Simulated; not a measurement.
# TiO2 (I4_1/amd): calculation of the elastic constants

Wanted for TiO2 (I4_1/amd): a calculation of the elastic constants.

Computed with an electronic-structure code through its Python package. Level of theory: DFT PBEsol, plane waves, PAW.

### Step 1. Starting point

It takes space group I4_1/amd (No. 141, tetragonal). Conventional cell: a = 3.784 Å, b = 3.784 Å, c = 9.515 Å, α = 90.00°, β = 90.00°, γ = 90.00°. Ti (site symmetry -4m2) has 6 O at 1.93 to 1.98 Å in its first shell of neighbours. O (site symmetry 2mm) has 3 Ti at 1.93 to 1.98 Å in its first shell of neighbours.

No structure file is read: the coordinates are typed or built in the script.

### Step 2. Script

File tio2_elastic.py:

```python
"""Stiffness tensor and moduli of TiO2."""

from dataclasses import replace

import dft as az
import numpy as np

tio2 = (
    az.Lattice.of((-1.8921, 1.8921, 4.7573), (1.8921, -1.8921, 4.7573), (1.8921, 1.8921, -4.7573))
    .atom("Ti", (0.0, 0.0, 0.0))
    .atom("Ti", (0.75, 0.25, 0.5))
    .atom("O", (0.2081, 0.2081, 0.0))
    .atom("O", (0.9581, 0.4581, 0.5))
    .atom("O", (0.5419, 0.0419, 0.5))
    .atom("O", (0.7919, 0.7919, 0.0))
)

model = (
    tio2.calculation()
    .basis(470)
    .functional("pbesol")
    .pseudopotentials("paw")
    .occupations(az.OccupationsMethod.COLD)
    .kpoints(10, 10, 10)
)
# first bring the cell to zero stress
rest = model.relax(cell=True).run(threads=1, backend="cpu").lattice
relaxed = az.Crystal(lattice=az.Lattice.of(rest.cell_ang))
for site in rest.sites:
    relaxed = relaxed.atom(site.symbol, site.position_frac)
model = replace(model, crystal=relaxed)
print("relaxed volume {:.3f} A^3".format(abs(np.linalg.det(rest.cell_ang))))
out = model.elastic("clamped-ion").run(threads=1, backend="cpu")
elastic = out.elastic

C = np.asarray(elastic.c_gpa)
for i in range(6):
    for j in range(i, 6):
        if abs(C[i, j]) > 0.05:
            print(f"C{i + 1}{j + 1} = {C[i, j]:.1f} GPa")
print("smallest eigenvalue of C:", round(elastic.stability.min_eigenvalue_gpa, 1), "GPa; tensor positive definite:", elastic.stability.min_eigenvalue_gpa > 0)
# averaged moduli need a positive definite tensor
if elastic.stability.min_eigenvalue_gpa > 0:
    m = elastic.moduli
    anisotropy = 5 * m.g_voigt_gpa / m.g_reuss_gpa + m.k_voigt_gpa / m.k_reuss_gpa - 6
    print(f"Voigt K {m.k_voigt_gpa:.1f} G {m.g_voigt_gpa:.1f}; Reuss K {m.k_reuss_gpa:.1f} G {m.g_reuss_gpa:.1f}; universal anisotropy index {anisotropy:.3f}")
```

### Step 3. Launch

On the command line:

```sh
> python tio2_elastic.py
```

**Question.** What results will this script give? Wanted: moves of the relaxation of run 1; energy gained in run 1; last largest force component of run 1; relaxed conventional cell of run 1; space group at the end of run 1; bulk modulus; shear modulus; least eigenvalue of C.

The runs gave:

```
                                                  quantity                                                                      value
                                             runs compared                                                                          2
                          moves of the relaxation of run 1                                                                          4
energy gained in run 1 (ahead of the last change of basis)                                                               0.3 meV/atom
                     last largest force component of run 1                                                                0.0002 eV/Å
                        relaxed conventional cell of run 1  a = 3.770 Å, b = 3.770 Å, c = 9.551 Å, α = 90.00°, β = 90.00°, γ = 90.00°
                           space group at the end of run 1                                                                   I4_1/amd
                                       bulk modulus (Hill)                                                                  221.5 GPa
                                      shear modulus (Hill)                                                                  111.2 GPa
                                     least eigenvalue of C                                                                   60.5 GPa
```

What this shows: In CPU time, run 2 (elastic constants) cost about 7.1 times as much as run 1 (relaxation). Measured lattice constant a of TiO2: 3.7842 Å (a printed reference work, textbook). This calculation gives 3.770 Å (-0.4 %). A measured lattice constant c of TiO2 is 9.5146 Å (a printed reference work, textbook); the calculated 9.551 Å misses it by +0.4 %. That is the cell relaxed with PBEsol, without thermal expansion or zero-point motion. In run 1, over 4 moves the cell shrank by 0.4 % in volume, and the space group stayed I4_1/amd. All eigenvalues of C are positive, so the cell resists every small strain. The ratio K/G is 1.99, on the ductile side of Pugh's 1.75. Notes:
- No spin polarisation was allowed.
- A positive definite tensor excludes instabilities under uniform strain alone; phonons elsewhere in the zone can still be imaginary.
- In a crystal with a gap the Fermi level's place inside it depends on smearing and mesh.
- These are clamped-ion constants: where atoms have free coordinates under strain, the relaxed-ion ones can be far smaller or negative, so this tensor doesn't settle whether the crystal is stable.
- The constants belong to the cell that was strained; where it wasn't relaxed first it may be under stress.

**Sources of the measured values.**

**Q: What are the cell and the bond lengths?**

A: Anatase is tetragonal, space group I4₁/amd, with compiled cell edges a = 3.7842 Å and c = 9.5146 Å [6]. A compiled EXAFS result, taken at the Ti K edge, puts the six nearest oxygens at an average of 1.97 Å from titanium [7]; the shell in fact consists of four shorter and two slightly longer bonds. The handbook density of 3.84 g/cm³ [8] is a little over 1% below what this cell implies for stoichiometric TiO₂. The density therefore suits a rough check only.

**Q: Where does direct optical absorption set in?**

A: Ellipsometry at 20 K on an undoped single crystal shows a sharp peak at 3.79 eV for light polarized perpendicular to c, with an Urbach tail below it, and a broader feature at 4.61 eV [5]. For light polarized along c the peak is at 4.13 eV [5]. The 3.79 and 4.13 eV peaks stay in place in a crystal n-doped to 2 × 10¹⁹ cm⁻³ [5]. The source reports strongly bound excitons in anatase [5], so the 3.79 eV peak is not the direct quasiparticle gap, which lies higher by roughly 0.2 eV. The smallest gap is indirect and lies below the peak.

**Q: Where are the Raman lines?**

A: In a commercial powder with crystallites of about 200 nm, excited at 514.5 nm, the Eg modes are at 143.0 (at 298 K), 197.8 and 638.4 cm⁻¹, and the lower B1g mode is at 394.8 cm⁻¹, all at room temperature and within ±0.6 cm⁻¹ [2]. A single position, 516.1 cm⁻¹, is given for both A1g and the upper B1g mode [2], so it cannot test the splitting between them.

**Q: How do the infrared modes respond to strain?**

A: Single-crystal values quoted from earlier work put the two transverse Eu modes at 262.0 and 435 cm⁻¹, and the A2u mode at 367 cm⁻¹ [9]. Epitaxial films on (110) NdGaO₃, stretched in the plane and compressed along c, have lower Eu frequencies at room temperature. In a 20 nm film strained by 1.67% along a and 1.44% along b, the lower mode is at 242.7 or 244.6 cm⁻¹, depending on polarization, and the upper one at 425.8 or 424.9 cm⁻¹ [9]. In films of 80 and 100 nm, with strains of 0.8% or less, the lower mode lies between 252.8 and 257.3 cm⁻¹ [9]. The source regards the shifts in these two films as equal within error, and argues from the small Eu shifts that a dramatic softening of the A2u mode is unlikely [9].

**Q: What is its thermochemistry at room temperature?**

A: Compiled values give an enthalpy of formation from the elements of −224.6 kcal/mol at 298.15 K [1], a standard entropy of 49.9 J/(mol K) at 298 K [3] and a heat capacity Cp of 55.3 J/(mol K) at 298.15 K [4]. The enthalpy is too coarse a test for the energy difference between anatase and rutile, which is only a few kJ/mol.

Sources

[1] a printed reference work, on thermochemical properties of inorganic elements and compounds
[2] "Contactless Temperature Sensing at the Microscale Based on Titanium Dioxide Raman Thermometry" (2021, doi:10.3390/bios11040102)
[3] a printed reference work, on thermochemistry of titanium hydride, halides, oxides, carbide, nitride
[4] a printed reference work, on heat capacities of inorganic compounds
[5] "Strongly bound excitons in anatase TiO2 single crystals and nanoparticles" (2016, arXiv:1601.01244)
[6] a printed reference work, on octahedral connectivity and titanium dioxide polymorph structures
[7] a printed reference work, on structure of silica sonogels and aerogels
[8] a printed reference work, on physical properties and thermochemistry of common oxides
[9] "No clear evidence of ferroelectric order in tensile-strained anatase-TiO2 thin films grown on (110) NdGaO3 substrates" (2016, arXiv:1602.02571)

A printed reference work, textbook reports, for a bulk crystal of TiO2: lattice constant a 3.7842 Å; lattice constant c 9.5146 Å.

Run times: 3 timed runs behind this (inputs of 6 atoms) took 83 s to 11 min of wall time each, on one thread of Arm Neoverse V1. The hosts were shared, so the times are rough. The program was a development build.
